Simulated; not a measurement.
Crystal: NiSe (Sederholmite).

```
Se Ni
1.0
     3.66130    0.00000    0.00000
    -1.83065    3.17078    0.00000
     0.00000    0.00000    5.35620
Se Ni
2 2
Direct
  0.66667 0.33333 0.75000
  0.33333 0.66667 0.25000
  0.00000 0.00000 0.50000
  0.00000 0.00000 0.00000
```

- Program: an electronic-structure code
- Task: relaxation of cell and atoms
- Functional: BLYP
- Potentials or basis: built-in PAW
- Cutoff: 420 eV (not typed: the program's choice for these potentials)
- k mesh: 8 × 8 × 5
- Occupations: fermi-dirac, width 0.05 eV
- Spin: collinear spin, ferromagnetic start
- Starting moments: [0.0, 0.0, 1.0, 1.0] μB

At the start: volume 15.55 Å³/atom.

How do energy, volume and symmetry change on relaxing?

It ends after 5 steps and the volume is 16.66 Å³/atom (+7.2 %); space group P6_3/mmc (No. 194, to 0.05 Å); moment 0.00 μB per cell.

The path:
| step | energy change (eV) | largest force (eV/Å) | volume (Å³) |
| --- | --- | --- | --- |
| 1 | 0.0000 | 0.0000 | 62.18 |
| 2 | -0.1003 | 0.0000 | 65.53 |
| 3 | -0.1060 | 0.0000 | 66.51 |
| 4 | -0.1061 | 0.0000 | 66.65 |
| 5 | -0.1072 | 0.0000 | 66.65 |

Final structure:
```yaml
crystal:
  lattice:
    - [3.76933, 0.00000, 0.00000]
    - [-1.88466, 3.26433, 0.00000]
    - [0.00000, 0.00000, 5.41704]
  atoms:
    - { symbol: Se, position: [0.66667, 0.33333, 0.75000] }
    - { symbol: Se, position: [0.33333, 0.66667, 0.25000] }
    - { symbol: Ni, position: [0.00000, 0.00000, 0.50000] }
    - { symbol: Ni, position: [0.00000, 0.00000, 0.00000] }
```

Caveat: the plane-wave basis is chosen anew once the cell has moved, so the energies of steps on either side of that aren't comparable; the PAW data sets come from PBE, with cores solved anew for the run's functional, which leaves a small shift of forces and pressure; the starting moments weren't kept.

Time and hardware: the BLYP cell relaxation behind this (4 atoms in its input) took 24 s (wall time) on 2 threads of Intel Xeon Platinum 8488C (Sapphire Rapids), with a peak memory of 0.53 GiB. The command was `dft run input.yaml --threads 2 --pin off --max-ram 5632MiB --backend cpu --events-out ev --progress --plain --runs-dir out`. The host was shared with other jobs. The program was a development build.
